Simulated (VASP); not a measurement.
# Mg3Sb2 (P-3m1) in VASP: settings compared, part 2 of 2

VASP 6.6.1. The steps go on from the part before.

### 4 Relaxation of cell and atoms, revPBE+D4

INCAR reads:

```
SYSTEM = Mg3Sb2
  PREC = Accurate
  ENCUT = 600
  EDIFF = 1E-6
  ISMEAR = -1
  SIGMA = 0.05
  LREAL = .FALSE.
  LASPH = .TRUE.
  NELM = 80
  ALGO = Fast
  ISIF = 3
  LWAVE = .FALSE.
  LCHARG = .FALSE.
  GGA = RE
  IVDW = 13
  IBRION = 2
  NSW = 40
  EDIFFG = -0.02
```

KPOINTS reads:

```
regular mesh
0
G
  7 7 4
  0 0 0
```

POSCAR reads:

```
Mg3Sb2
1.0
    4.5820000000      0.0000000000      0.0000000000
   -2.2910000000      3.9681284001      0.0000000000
    0.0000000000      0.0000000000      7.2440000000
Sb Mg
2 3
Direct
    0.6666666667      0.3333333333      0.7650000000
    0.3333333333      0.6666666667      0.2350000000
    0.0000000000      0.0000000000      0.0000000000
    0.6666666667      0.3333333333      0.3700000000
    0.3333333333      0.6666666667      0.6300000000
```

Potentials or basis: VASP PAW PBE potentials, release 64 (Sb, Mg).

Run with:

```console
$ cat potpaw_PBE.64/Sb/POTCAR potpaw_PBE.64/Mg/POTCAR > POTCAR
$ mpirun -np 1 vasp_std > vasp.out
```

OUTCAR:

```text
SYSTEM = Mg3Sb2
   PREC = Accurate
   ENCUT = 600
   EDIFF = 1E-6
   ISMEAR = -1
   LREAL = .FALSE.
   LASPH = .TRUE.
   NELM = 80
   ISIF = 3
   GGA = RE
   IVDW = 13
   IBRION = 2
   NSW = 40
   EDIFFG = -0.02

 ion  position               nearest neighbor table
   1  0.667  0.333  0.765-   5 2.82   5 2.82   5 2.82   4 2.86   3 3.15   3 3.15   3 3.15
   2  0.333  0.667  0.235-   4 2.82   4 2.82   4 2.82   5 2.86   3 3.15   3 3.15   3 3.15
   3  0.000  0.000  0.000-   1 3.15   2 3.15   2 3.15   1 3.15   1 3.15   2 3.15
   4  0.667  0.333  0.370-   2 2.82   2 2.82   2 2.82   1 2.86   5 3.25   5 3.25   5 3.25
   5  0.333  0.667  0.630-   1 2.82   1 2.82   1 2.82   2 2.86   4 3.25   4 3.25   4 3.25

  LATTYP: Found a hexagonal cell.
 ALAT       =     4.5820000000
 C/A-ratio  =     1.5809690092

  Lattice vectors:

 A1 = (   4.5820000000,   0.0000000000,   0.0000000000)
 A2 = (  -2.2910000000,   3.9681284001,   0.0000000000)
 A3 = (   0.0000000000,   0.0000000000,   7.2440000000)

Analysis of symmetry for initial positions (statically):
=====================================================================
 Subroutine PRICEL returns:
 Original cell was already a primitive cell.

 Routine SETGRP: Setting up the symmetry group for a
 hexagonal supercell.

 Subroutine GETGRP returns: Found 12 space group operations
 (whereof 12 operations were pure point group operations)
 out of a pool of 24 trial point group operations.

The static configuration has the point symmetry D_3d.

Analysis of symmetry for dynamics (positions and initial velocities):
=====================================================================
 Subroutine PRICEL returns:
 Original cell was already a primitive cell.

 Routine SETGRP: Setting up the symmetry group for a
 hexagonal supercell.

 Subroutine GETGRP returns: Found 12 space group operations
 (whereof 12 operations were pure point group operations)
 out of a pool of 24 trial point group operations.

The dynamic configuration has the point symmetry D_3d.

 Subroutine INISYM returns: Found 12 space group operations
 (whereof 12 operations are pure point group operations),
 and found     1 'primitive' translations

----------------------------------------------------------------------------------------

                                     Primitive cell

  volume of cell :     131.7101

  direct lattice vectors                    reciprocal lattice vectors
     4.582000000  0.000000000  0.000000000     0.218245308  0.126003987  0.000000000
    -2.291000000  3.968128400  0.000000000     0.000000000  0.252007974  0.000000000
     0.000000000  0.000000000  7.244000000     0.000000000  0.000000000  0.138045279

  length of vectors
     4.582000000  4.582000000  7.244000000     0.252007974  0.252007974  0.138045279

  position of ions in fractional coordinates (direct lattice)
     0.666666667  0.333333333  0.765000000
     0.333333333  0.666666667  0.235000000
     0.000000000  0.000000000  0.000000000
     0.666666667  0.333333333  0.370000000
     0.333333333  0.666666667  0.630000000

  ion indices of the primitive-cell ions
   primitive index   ion index
                 1           1
                 2           2
                 3           3
                 4           4
                 5           5

----------------------------------------------------------------------------------------

 KPOINTS: regular mesh

Automatic generation of k-mesh.
 Grid dimensions read from file:
 generate k-points for:    7    7    4

 Generating k-lattice:

  Cartesian coordinates                     Fractional coordinates (reciprocal lattice)
     0.031177901  0.018000570  0.000000000     0.142857143  0.000000000  0.000000000
     0.000000000  0.036001139  0.000000000     0.000000000  0.142857143  0.000000000
     0.000000000  0.000000000  0.034511320     0.000000000  0.000000000  0.250000000

  Length of vectors
     0.036001139  0.036001139  0.034511320

  Shift w.r.t. Gamma in fractional coordinates (k-lattice)
     0.000000000  0.000000000  0.000000000

 Subroutine IBZKPT returns following result:
 ===========================================

 Found     28 irreducible k-points:

 Following reciprocal coordinates:
            Coordinates               Weight
  0.000000  0.000000  0.000000      1.000000
  0.142857 -0.000000  0.000000      6.000000
  0.285714 -0.000000  0.000000      6.000000
  0.428571 -0.000000  0.000000      6.000000
  0.142857  0.142857  0.000000      6.000000
  0.285714  0.142857  0.000000     12.000000
[... 16 lines left out ...]
  0.285714 -0.000000  0.500000      6.000000
  0.428571 -0.000000  0.500000      6.000000
 [... further k-points ...]
   k-points           NKPTS =     28   k-points in BZ     NKDIM =     28   number of bands    NBANDS=     12
   number of dos      NEDOS =    301   number of ions     NIONS =      5
   total plane-waves  NPLWV =  96000
   dimension x,y,z NGX =    40 NGY =   40 NGZ =   60
   dimension x,y,z NGXF=    80 NGYF=   80 NGZF=  120
   ions per type =               2   3
   NGX,Y,Z   is equivalent  to a cutoff of  14.51, 14.51, 13.77 a.u.
   NGXF,Y,Z  is equivalent  to a cutoff of  29.03, 29.03, 27.54 a.u.
 SYSTEM =  Mg3Sb2
   PREC   = accura    normal or accurate (medium, high low for compatibility)
   ISTART =      0    job   : 0-new  1-cont  2-samecut
   ICHARG =      2    charge: 1-file 2-atom 10-const
   ISPIN  =      1    spin polarized calculation?
   LNONCOLLINEAR =      F non collinear calculations
   LSORBIT =      F    spin-orbit coupling
   LASPH  =      T    aspherical Exc in radial PAW
   ENCUT  =  600.0 eV  44.10 Ry    6.64 a.u.   9.15  9.15 14.47*2*pi/ulx,y,z
   NELM   =     80;   NELMIN=  2; NELMDL= -5     # of ELM steps
   EDIFF  = 0.1E-05   stopping-criterion for ELM
   LREAL  =      F    real-space projection
   EDIFFG = -.2E-01   stopping-criterion for IOM
   NSW    =     40    number of steps for IOM
   IBRION =      2    ionic relax: 0-MD 1-quasi-New 2-CG
   NFREE  =      1    steps in history (QN), initial steepest desc. (CG)
   ISIF   =      3    stress and relaxation
   ISYM   =      2    0-nonsym 1-usesym 2-fastsym
   POTIM  = 0.5000    time-step for ionic-motion
   TEBEG  =    0.0;   TEEND  =   0.0 temperature during run
   PSTRESS=    0.0 pullay stress
   NELECT =      16.0000    total number of electrons
   NUPDOWN=      -1.0000    fix difference up-down
   EMIN   =  10.00;   EMAX   =-10.00  energy-range for DOS
   EFERMI =   0.00;   METHOD = LEGACY
   ISMEAR =    -1;   SIGMA  =   0.05  broadening in eV -4-tet -1-fermi 0-gaus
   EFERMI_NEDOS =   21; number of points for ismear=-14 and -15
   IALGO  =     68    algorithm
   IMIX   =      4    mixing-type and parameters
     AMIX     =   0.40;   BMIX     =  1.00
     AMIX_MAG =   1.60;   BMIX_MAG =  1.00
  volume/ion in A,a.u.               =      26.34       177.76
  Fermi-wavevector in a.u.,A,eV,Ry     =   0.810790  1.532171  8.944205  0.657381
  Thomas-Fermi vector in A             =   1.920030
   LORBIT       =      0    0 simple, 1 ext, 2 COOP (PROOUT), +10 PAW based schemes
   GGA     = RE    functional components
   LHFCALC =     F    Hartree Fock is set to
   AEXX    =    0.0000 exact exchange contribution
   IVDW    =    13    specifies the selected vdW correction
   LEPSILON=     F    determine dielectric tensor
   LRPA    =     F    only Hartree local field effects (RPA)
 conjugate gradient relaxation of ions
 non-spin polarized calculation
 RMM-DIIS sequential band-by-band and
  energy-cutoff  :      600.00
  volume of cell :      131.71
 maximum number of plane-waves:      4408
 NGX is ok and might be reduce to    40
   NGX = 19   NGY = 19   NGZ = 29

--------------------------------------- Ionic step        1  -------------------------------------------

 number of electron      16.0000000 magnetization

 Free energy of the ion-electron system (eV)
  ---------------------------------------------------
  ext. energy  EPLUGINS =         0.00000000
  ---------------------------------------------------
  free energy    TOTEN  =       -13.53071598 eV

  energy without entropy =      -13.53040655  energy(sigma->0) =      -13.53056127

------------------------ aborting loop because EDIFF is reached ----------------------------------------

  DFT-D4 for vdW energy calculation

  Edisp (eV):   -2.27139
[... 206 lines left out ...]
--------------------------------------- Ionic step        6  -------------------------------------------

 number of electron      16.0000000 magnetization

 Free energy of the ion-electron system (eV)
  ---------------------------------------------------
  ext. energy  EPLUGINS =         0.00000000
  ---------------------------------------------------
  free energy    TOTEN  =       -13.51116778 eV

  energy without entropy =      -13.51036024  energy(sigma->0) =      -13.51076401

 E-fermi :   4.9183     XC(G=0):  -8.8260

 val. band max:        4.8443084181   @ k =   0.0000   0.0000   0.0000
 cond. band min:       5.0912771441   @ k =   0.0000   0.4286   0.2500
 fundamental gap:      0.2469687259
 Fermi energy:         4.9182793377

 k-point     1 :       0.0000    0.0000    0.0000
  band No.  band energies     occupation
      1      -5.6502      2.00000
      2      -4.3085      2.00000
      3      -0.2466      2.00000
      4       3.6592      2.00000
      5       3.6592      2.00000
      6       4.3951      1.99994
      7       4.3951      1.99994
      8       4.8443      1.62897
      9       6.1027      0.00000
     10       6.1294      0.00000
     11       7.8656      0.00000
     12       7.8656      0.00000
[... 331 lines left out ...]
 k-point    24 :       0.4286   -0.0000    0.5000
  band No.  band energies     occupation
      1      -4.3609      2.00000
      2      -4.2507      2.00000
      3      -0.1196      2.00000
      4       0.2263      2.00000
      5       2.8813      2.00000
      6       3.0362      2.00000
      7       3.1775      2.00000
      8       3.2023      2.00000
      9       5.3659      0.00026
     10       6.2069      0.00000
     11       6.7109      0.00000
     12       7.1063      0.00000

 [... further k-points ...]

------------------------ aborting loop because EDIFF is reached ----------------------------------------

  DFT-D4 for vdW energy calculation

  Edisp (eV):   -2.35506
[... 28 lines left out ...]
  FREE ENERGIE OF THE ION-ELECTRON SYSTEM (eV)
  ---------------------------------------------------
  free  energy   TOTEN  =       -15.8662238386 eV

  energy  without entropy=      -15.8654163042  energy(sigma->0) =      -15.86582007

 reached required accuracy - stopping structural energy minimisation
```

It took 2.5 min on 1 thread of Intel Xeon Platinum 8559C (Emerald Rapids), shared host; peak memory 0.35 GiB.

What came out:

```
Free energy                            : -15.8662 eV
Relaxed volume                         : 25.45 Å³/atom
Relaxed cell                           : a = 4.532 Å, b = 4.532 Å, c = 7.154 Å, α = 90.00°, β = 90.00°, γ = 120.00°
Space group after relaxing (to 0.05 Å) : P-3m1 (No. 164)
Energy gained by relaxing              : 12.8 meV/atom
Ionic steps                            : 6
Pressure after relaxing                : 0.0 GPa
Largest force after relaxing           : 0.017 eV/Å
Band gap on the k mesh                 : 0.25 eV, indirect (least direct gap 1.26 eV)
Dispersion energy per atom             : -0.471 eV
```

Forces on the atoms (eV/Å):
```
Sb   0.000  0.000 -0.006
Sb   0.000  0.000  0.006
Mg   0.000  0.000  0.000
Mg   0.000  0.000  0.017
Mg   0.000  0.000 -0.017
```

Stress tensor (GPa, compression positive):
```
 0.03  0.00  0.00
 0.00  0.03  0.00
 0.00  0.00 -0.09
```

Step by step:
```tsv
step	energy change (eV)	largest force (eV/Å)	pressure (GPa)	volume (Å³)
1	0.0000	0.5251	-1.02	131.71
2	-0.0379	0.3996	-0.09	128.52
3	-0.0463	0.3080	0.67	126.27
4	-0.0609	0.1020	0.11	127.21
5	-0.0627	0.0411	-0.16	127.71
6	-0.0641	0.0170	-0.01	127.23
```

Final structure:
```xyz
5
Lattice="4.5316 0.0000 0.0000 -2.2658 3.9245 0.0000 0.0000 0.0000 7.1543" Properties=species:S:1:pos:R:3 pbc="T T T"
Sb    2.2658    1.3082    5.5610
Sb    0.0000    2.6163    1.5932
Mg    4.5316    0.0000    0.0000
Mg    2.2658    1.3082    2.6303
Mg    0.0000    2.6163    4.5240
```

Levels at points of the mesh, in eV from the valence-band top:
| k point | band 6 | band 7 | band 8 | band 9 | band 10 | band 11 |
| --- | --- | --- | --- | --- | --- | --- |
| (0.00, 0.00, 0.00) | -0.45 | -0.45 | 0.00 | 1.26 | 1.29 | 3.02 |
| (0.00, 0.00, 0.50) | -0.83 | -0.83 | -0.83 | 1.77 | 1.97 | 2.66 |

Caveat: the PAW data sets were made with another functional, which shifts forces and pressure a little; spin-orbit coupling is left out, which moves the levels of the heavy elements; an odd mesh through Γ misses points on the zone boundary, where band edges often lie.

### 5 Summary

| level | gap on the mesh (eV) | pressure (GPa) | relaxed volume (Å³/atom) | largest force (eV/Å) |
| --- | --- | --- | --- | --- |
| revPBE+D3 | 0.29 | 0.0 | 26.00 | 0.01 |
| revPBE+D3(BJ) | 0.26 | 0.0 | 24.68 | 0.01 |
| revPBE+D4 | 0.25 | 0.0 | 25.45 | 0.02 |

Alike in all rows: task relaxation of cell and atoms; potentials or basis VASP PAW PBE potentials, release 64 (Sb, Mg); no spin polarisation; cell relaxed; k mesh 7 × 7 × 4; cutoff (eV) 600; smearing fermi-dirac 0.05 eV.

Caveats: the PAW data sets were made with another functional, which shifts forces and pressure a little; spin-orbit coupling is left out, which moves the levels of the heavy elements; an odd mesh through Γ misses points on the zone boundary, where band edges often lie.

Total energies depend on the potentials used, so only differences within one code and one set of settings carry meaning.
